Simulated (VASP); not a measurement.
# VH2 (Fm-3m) in VASP: a series of runs

One crystal, VH2, is run at these levels: PBEsol; tasks: single point.

Program: VASP 6.6.1. These are calculated values, not measurements. Logs are shortened: lines on timing, memory, paths and dates and some standing lists are left out, and cuts for length are marked.

### Step 1. Starting point

The structure is cubic, space group Fm-3m (No. 225). Conventional cell: a = 4.271 Å, b = 4.271 Å, c = 4.271 Å, α = 90.00°, β = 90.00°, γ = 90.00°. Around V (site symmetry m-3m) lie 8 H at 1.85 Å. H (site symmetry -43m) has 4 V at 1.85 Å as nearest neighbours.

### Step 2. Single point, PBEsol, collinear spin, ferromagnetic start

INCAR

```
PREC     = Accurate       # precision mode
ENCUT    = 400            # plane-wave cutoff, eV
EDIFF    = 1E-6           # SCF threshold, eV
ISMEAR   = 0              # smearing method
SIGMA    = 0.05           # smearing width, eV
LREAL    = F              # projectors in reciprocal space
LASPH    = T              # aspherical terms in the spheres
NELM     = 100            # most SCF steps
ALGO     = Normal         # electronic algorithm
ISIF     = 2              # what is computed and relaxed
LWAVE    = F              # write WAVECAR
LCHARG   = F              # write CHGCAR
ISPIN    = 2              # spin polarisation
MAGMOM   = 2 0 0          # initial moments
LORBIT   = 11             # projections on sites
LMAXMIX  = 4              # l up to which the mixer works
GGA      = PS             # functional
NBANDS   = 18             # bands
ADDGRID  = F
```

KPOINTS

```
Automatic mesh
0
Gamma
  5 5 5
```

POSCAR

```
VH2
1.0
    0.0000000000      2.1355000000      2.1355000000
    2.1355000000      0.0000000000      2.1355000000
    2.1355000000      2.1355000000      0.0000000000
V H
1 2
Direct
    0.0000000000      0.0000000000      0.0000000000
    0.7500000000      0.7500000000      0.7500000000
    0.2500000000      0.2500000000      0.2500000000
```

Potentials or basis: VASP PAW PBE potentials, release 64 (V_sv, H).

Started as:

```bash
$ cat potpaw_PBE.64/V_sv/POTCAR potpaw_PBE.64/H/POTCAR > POTCAR
$ mpirun -np 1 vasp_std > vasp.out
```

OUTCAR:

```text
PREC = Accurate
   ENCUT = 400
   EDIFF = 1E-6
   ISMEAR = 0
   LREAL = F
   LASPH = T
   NELM = 100
   ISIF = 2
   ISPIN = 2
   LORBIT = 11
   GGA = PS

 Found     10 irreducible k-points:

 Following reciprocal coordinates:
            Coordinates               Weight
  0.000000  0.000000  0.000000      1.000000
  0.200000  0.000000  0.000000      8.000000
  0.400000  0.000000  0.000000      8.000000
  0.200000  0.200000  0.000000      6.000000
  0.400000  0.200000  0.000000     24.000000
 -0.400000  0.200000  0.000000     24.000000
   k-points           NKPTS =     10   k-points in BZ     NKDIM =     10   number of bands    NBANDS=     18
   number of dos      NEDOS =    301   number of ions     NIONS =      3
   total plane-waves  NPLWV =   8000
   dimension x,y,z NGX =    20 NGY =   20 NGZ =   20
   dimension x,y,z NGXF=    40 NGYF=   40 NGZF=   40
   ions per type =               1   2
   NGX,Y,Z   is equivalent  to a cutoff of  11.01, 11.01, 11.01 a.u.
   NGXF,Y,Z  is equivalent  to a cutoff of  22.02, 22.02, 22.02 a.u.
 SYSTEM =  unknown system
   PREC   = accura    normal or accurate (medium, high low for compatibility)
   ISTART =      0    job   : 0-new  1-cont  2-samecut
   ICHARG =      2    charge: 1-file 2-atom 10-const
   ISPIN  =      2    spin polarized calculation?
   LNONCOLLINEAR =      F non collinear calculations
   LSORBIT =      F    spin-orbit coupling
   LASPH  =      T    aspherical Exc in radial PAW
   ENCUT  =  400.0 eV  29.40 Ry    5.42 a.u.   4.92  4.92  4.92*2*pi/ulx,y,z
   NELM   =    100;   NELMIN=  2; NELMDL= -5     # of ELM steps
   EDIFF  = 0.1E-05   stopping-criterion for ELM
   LREAL  =      F    real-space projection
   EDIFFG = 0.1E-04   stopping-criterion for IOM
   NSW    =      0    number of steps for IOM
   IBRION =     -1    ionic relax: 0-MD 1-quasi-New 2-CG
   NFREE  =      0    steps in history (QN), initial steepest desc. (CG)
   ISIF   =      2    stress and relaxation
   ISYM   =      2    0-nonsym 1-usesym 2-fastsym
   POTIM  = 0.5000    time-step for ionic-motion
   TEBEG  =    0.0;   TEEND  =   0.0 temperature during run
   PSTRESS=    0.0 pullay stress
   NELECT =      15.0000    total number of electrons
   NUPDOWN=      -1.0000    fix difference up-down
   EMIN   =  10.00;   EMAX   =-10.00  energy-range for DOS
   EFERMI =   0.00;   METHOD = LEGACY
   ISMEAR =     0;   SIGMA  =   0.05  broadening in eV -4-tet -1-fermi 0-gaus
   EFERMI_NEDOS =   21; number of points for ismear=-14 and -15
   IALGO  =     38    algorithm
   IMIX   =      4    mixing-type and parameters
     AMIX     =   0.40;   BMIX     =  1.00
     AMIX_MAG =   1.60;   BMIX_MAG =  1.00
  volume/ion in A,a.u.               =       6.49        43.81
  Fermi-wavevector in a.u.,A,eV,Ry     =   1.500591  2.835706 30.637237  2.251773
  Thomas-Fermi vector in A             =   2.612072
   LORBIT       =     11    0 simple, 1 ext, 2 COOP (PROOUT), +10 PAW based schemes
   GGA     = PS    functional components
   LHFCALC =     F    Hartree Fock is set to
   AEXX    =    0.0000 exact exchange contribution
   IVDW    =     0    specifies the selected vdW correction
   LEPSILON=     F    determine dielectric tensor
   LRPA    =     F    only Hartree local field effects (RPA)
 spin polarized calculation
 Gauss-broadening in eV      SIGMA  =   0.05
  energy-cutoff  :      400.00
  volume of cell :       19.48
 maximum number of plane-waves:       359
   NGX =  9   NGY =  9   NGZ =  9

 number of electron      15.0000007 magnetization       0.6159836

 Free energy of the ion-electron system (eV)
  ---------------------------------------------------
  ext. energy  EPLUGINS =         0.00000000
  ---------------------------------------------------
  free energy    TOTEN  =       -16.98985316 eV

  energy without entropy =      -16.98919875  energy(sigma->0) =      -16.98952596

 E-fermi :   7.9440     XC(G=0): -12.2797

 val. band max:        7.8409747520   @ k =   0.2000   0.2000   0.0000
 cond. band min:       8.0063014573   @ k =  -0.4000   0.2000   0.0000
 fundamental gap:      0.1653267054
 Fermi energy:         7.9439500721

 spin component 1

 k-point     1 :       0.0000    0.0000    0.0000
  band No.  band energies     occupation
      1     -56.6109      1.00000
      2     -30.4248      1.00000
      3     -30.4248      1.00000
      4     -30.4248      1.00000
      5      -3.4171      1.00000
      6       6.8049      1.00000
[... 10 lines left out ...]
     17      27.0580      0.00000
     18      27.0580      0.00000

 k-point     2 :       0.2000    0.0000    0.0000
  band No.  band energies     occupation
      1     -56.5949      1.00000
      2     -30.5412      1.00000
      3     -30.4400      1.00000
      4     -30.4400      1.00000
      5      -2.4251      1.00000
      6       4.4578      1.00000
[... 10 lines left out ...]
     17      27.0839      0.00000
     18      31.3824      0.00000

 k-point     3 :       0.4000    0.0000    0.0000
  band No.  band energies     occupation
      1     -56.5681      1.00000
      2     -30.7235      1.00000
      3     -30.4638      1.00000
      4     -30.4638      1.00000
      5      -0.3367      1.00000
      6       2.6371      1.00000
[... 10 lines left out ...]
     17      25.7905      0.00000
     18      35.1363      0.00000

 k-point     4 :       0.2000    0.2000    0.0000
  band No.  band energies     occupation
      1     -56.5892      1.00000
      2     -30.5401      1.00000
      3     -30.4636      1.00000
      4     -30.4636      1.00000
      5      -2.0698      1.00000
      6       3.9434      1.00000
[... 10 lines left out ...]
     17      29.6668      0.00000
     18      29.6668      0.00000

 k-point     5 :       0.4000    0.2000    0.0000
  band No.  band energies     occupation
      1     -56.5662      1.00000
      2     -30.6708      1.00000
      3     -30.5067      1.00000
      4     -30.4906      1.00000
      5      -0.1964      1.00000
      6       2.5442      1.00000
[... 10 lines left out ...]
     17      29.4722      0.00000
     18      30.3981      0.00000

 k-point     6 :      -0.4000    0.2000    0.0000
  band No.  band energies     occupation
      1     -56.5573      1.00000
      2     -30.7107      1.00000
      3     -30.5509      1.00000
      4     -30.4831      1.00000
      5       0.7617      1.00000
      6       2.2123      1.00000
[... 10 lines left out ...]
     17      30.8855      0.00000
     18      32.9861      0.00000

 [... further k-points ...]

 spin component 2

 k-point     1 :       0.0000    0.0000    0.0000
  band No.  band energies     occupation
      1     -56.0469      1.00000
      2     -29.8639      1.00000
      3     -29.8639      1.00000
      4     -29.8639      1.00000
      5      -3.2903      1.00000
      6       7.2319      1.00000
[... 10 lines left out ...]
     17      27.3051      0.00000
     18      27.3051      0.00000

 k-point     2 :       0.2000    0.0000    0.0000
  band No.  band energies     occupation
      1     -56.0307      1.00000
      2     -29.9831      1.00000
      3     -29.8794      1.00000
      4     -29.8794      1.00000
      5      -2.2994      1.00000
      6       4.6860      1.00000
[... 10 lines left out ...]
     17      27.2831      0.00000
     18      31.6909      0.00000

 k-point     3 :       0.4000    0.0000    0.0000
  band No.  band energies     occupation
      1     -56.0035      1.00000
      2     -30.1696      1.00000
      3     -29.9036      1.00000
      4     -29.9036      1.00000
      5      -0.1963      1.00000
      6       2.7703      1.00000
[... 10 lines left out ...]
     17      26.0459      0.00000
     18      35.2894      0.00000

 k-point     4 :       0.2000    0.2000    0.0000
  band No.  band energies     occupation
      1     -56.0249      1.00000
      2     -29.9822      1.00000
      3     -29.9034      1.00000
      4     -29.9034      1.00000
      5      -1.9451      1.00000
      6       4.1725      1.00000
[... 10 lines left out ...]
     17      29.8236      0.00000
     18      29.8236      0.00000

 k-point     5 :       0.4000    0.2000    0.0000
  band No.  band energies     occupation
      1     -56.0015      1.00000
      2     -30.1157      1.00000
      3     -29.9475      1.00000
      4     -29.9309      1.00000
      5      -0.0707      1.00000
      6       2.7278      1.00000
[... 10 lines left out ...]
     17      29.6744      0.00000
     18      30.6078      0.00000

 k-point     6 :      -0.4000    0.2000    0.0000
  band No.  band energies     occupation
      1     -55.9925      1.00000
      2     -30.1564      1.00000
      3     -29.9928      1.00000
      4     -29.9233      1.00000
      5       0.9142      1.00000
      6       2.3394      1.00000
[... 10 lines left out ...]
     17      31.0879      0.00000
     18      33.1629      0.00000

 [... further k-points ...]

------------------------ aborting loop because EDIFF is reached ----------------------------------------

  FORCE on cell =-STRESS in cart. coord.  units (eV):
  Direction    XX          YY          ZZ          XY          YZ          ZX
  --------------------------------------------------------------------------------------
  -------------------------------------------------------------------------------------
  Total       -1.5710857     -1.5710857     -1.5710857     -0.0000000     -0.0000000     -0.0000000
  in kB     -129.2354727   -129.2354727   -129.2354727     -0.0000000     -0.0000000     -0.0000000
  external PRESSURE =    -129.2354727 kB  Pullay stress =       0.0000000 kB

 VOLUME and BASIS-vectors are now :
 -----------------------------------------------------------------------------
  energy-cutoff  :      400.00
  volume of cell :       19.48
      direct lattice vectors                 reciprocal lattice vectors
     0.000000000  2.135500000  2.135500000    -0.234137204  0.234137204  0.234137204
     2.135500000  0.000000000  2.135500000     0.234137204 -0.234137204  0.234137204
     2.135500000  2.135500000  0.000000000     0.234137204  0.234137204 -0.234137204

 POSITION                                       TOTAL-FORCE (eV/Angst)
 -----------------------------------------------------------------------------------
      0.00000      0.00000      0.00000        -0.000000     -0.000000     -0.000000
      3.20325      3.20325      3.20325        -0.000000     -0.000000      0.000000
      1.06775      1.06775      1.06775         0.000000      0.000000      0.000000
 -----------------------------------------------------------------------------------
    total drift:                               -0.000000     -0.000000     -0.000000

  FREE ENERGIE OF THE ION-ELECTRON SYSTEM (eV)
  ---------------------------------------------------
  free  energy   TOTEN  =       -16.9898531556 eV

  energy  without entropy=      -16.9891987548  energy(sigma->0) =      -16.98952596

 total charge

# of ion       s       p       d       tot
------------------------------------------
    1        2.210   6.217   3.163  11.589
    2        0.563   0.025   0.000   0.588
    3        0.563   0.025   0.000   0.588
--------------------------------------------------
tot          3.335   6.266   3.163  12.765

 magnetization (x)

# of ion       s       p       d       tot
------------------------------------------
    1        0.002   0.003   0.570   0.575
    2       -0.008   0.002   0.000  -0.005
    3       -0.008   0.002   0.000  -0.005
--------------------------------------------------
tot         -0.014   0.008   0.570   0.564
```

It took 3.5 s on 1 thread of AMD EPYC 9R45 (Zen 5), shared host; peak memory 0.1 GiB.

These settings aren't checked as converged: the numbers below hold their error.

Results:

```
Free energy                                           : -16.9899 eV
Pressure                                              : -12.9 GPa
Band gap on the k mesh                                : none (metal or under the smearing width)
Net moment                                            : 0.62 μB per cell
Site moments                                          : V +0.57; H -0.01 μB
Valence electrons inside the program's atomic spheres : V 11.59; H 0.59
```

Caveat: the k mesh is coarse (spacing up to 0.51 Å⁻¹), so the values aren't converged; the PAW data sets were made with another functional, which shifts forces and pressure a little.

### Step 3. Single point, PBEsol, collinear spin, ferromagnetic start

INCAR is that of step 2.

KPOINTS is that of step 2.

POSCAR

```
VH2
1.0
    0.0000000000      2.1355000000      2.1355000000
    2.1355000000      0.0000000000      2.1355000000
    2.1355000000      2.1355000000      0.0000000000
V H
1 2
Direct
    0.0461010000     -0.0262600000     -0.0131470000
    0.7548850000      0.7642400000      0.7593950000
    0.2340980000      0.2684520000      0.2434820000
```

Potentials or basis: VASP PAW PBE potentials, release 64 (V_sv, H).

Started as:

```bash
$ cat potpaw_PBE.64/V_sv/POTCAR potpaw_PBE.64/H/POTCAR > POTCAR
$ mpirun -np 1 vasp_std > vasp.out
```

OUTCAR:

```text
PREC = Accurate
   ENCUT = 400
   EDIFF = 1E-6
   ISMEAR = 0
   LREAL = F
   LASPH = T
   NELM = 100
   ISIF = 2
   ISPIN = 2
   LORBIT = 11
   GGA = PS

 Found     63 irreducible k-points:

 Following reciprocal coordinates:
            Coordinates               Weight
  0.000000  0.000000  0.000000      1.000000
  0.200000  0.000000  0.000000      2.000000
  0.000000  0.200000  0.000000      2.000000
  0.000000  0.000000  0.200000      2.000000
  0.200000  0.200000  0.200000      2.000000
  0.400000  0.000000  0.000000      2.000000
   k-points           NKPTS =     63   k-points in BZ     NKDIM =     63   number of bands    NBANDS=     18
[... 346 lines left out ...]
  volume of cell :       19.48
      direct lattice vectors                 reciprocal lattice vectors
     0.000000000  2.135500000  2.135500000    -0.234137204  0.234137204  0.234137204
     2.135500000  0.000000000  2.135500000     0.234137204 -0.234137204  0.234137204
     2.135500000  2.135500000  0.000000000     0.234137204  0.234137204 -0.234137204

 POSITION                                       TOTAL-FORCE (eV/Angst)
 -----------------------------------------------------------------------------------
      4.18685      2.20587      2.17787         0.989565     -0.648626     -0.047622
      3.25372      3.23374      3.24409        -0.591374      0.128619      0.076514
      1.09324      1.01987      1.07320        -0.398191      0.520007     -0.028891
 -----------------------------------------------------------------------------------
    total drift:                               -0.000116      0.000024     -0.000124

  FREE ENERGIE OF THE ION-ELECTRON SYSTEM (eV)
  ---------------------------------------------------
  free  energy   TOTEN  =       -16.8956285050 eV

  energy  without entropy=      -16.8949658910  energy(sigma->0) =      -16.89529720

 total charge

# of ion       s       p       d       tot
------------------------------------------
    1        2.213   6.220   3.170  11.603
    2        0.567   0.025   0.000   0.592
    3        0.567   0.025   0.000   0.592
--------------------------------------------------
tot          3.347   6.270   3.170  12.787

 magnetization (x)

# of ion       s       p       d       tot
------------------------------------------
    1        0.002   0.003   0.570   0.575
    2       -0.008   0.003   0.000  -0.005
    3       -0.008   0.003   0.000  -0.005
--------------------------------------------------
tot         -0.014   0.008   0.570   0.564
```

It took 12 s on 1 thread of AMD EPYC 9R45 (Zen 5), shared host; peak memory 0.11 GiB.

These settings aren't checked as converged: the numbers below hold their error.

Results:

| Quantity | Value |
| --- | --- |
| Free energy | -16.8956 eV |
| Pressure | -11.2 GPa |
| Largest force | 1.184 eV/Å |
| Band gap on the k mesh | none (metal or under the smearing width) |
| Net moment | 0.62 μB per cell |
| Site moments | V +0.57; H -0.01 μB |
| Valence electrons inside the program's atomic spheres | V 11.60; H 0.59 |

Caveat: the k mesh is coarse (spacing up to 0.51 Å⁻¹), so the values aren't converged; the PAW data sets were made with another functional, which shifts forces and pressure a little.

### Step 4. The reference run

An earlier run on the cell as given: functional PBE; potentials or basis VASP PAW PBE potentials, release 64 (V_sv, H); cutoff 520 eV; k mesh 11 × 11 × 11; occupations fermi-dirac, width 0.05 eV; collinear spin, ferromagnetic start; starting moments [2.0, 0.0, 0.0] μB.

- Pressure: -6.8 GPa
- Band gap on the k mesh: none (metal or under the smearing width)
- Net moment: 0.00 μB per cell
- Valence electrons inside the program's atomic spheres: V 11.57; H 0.60
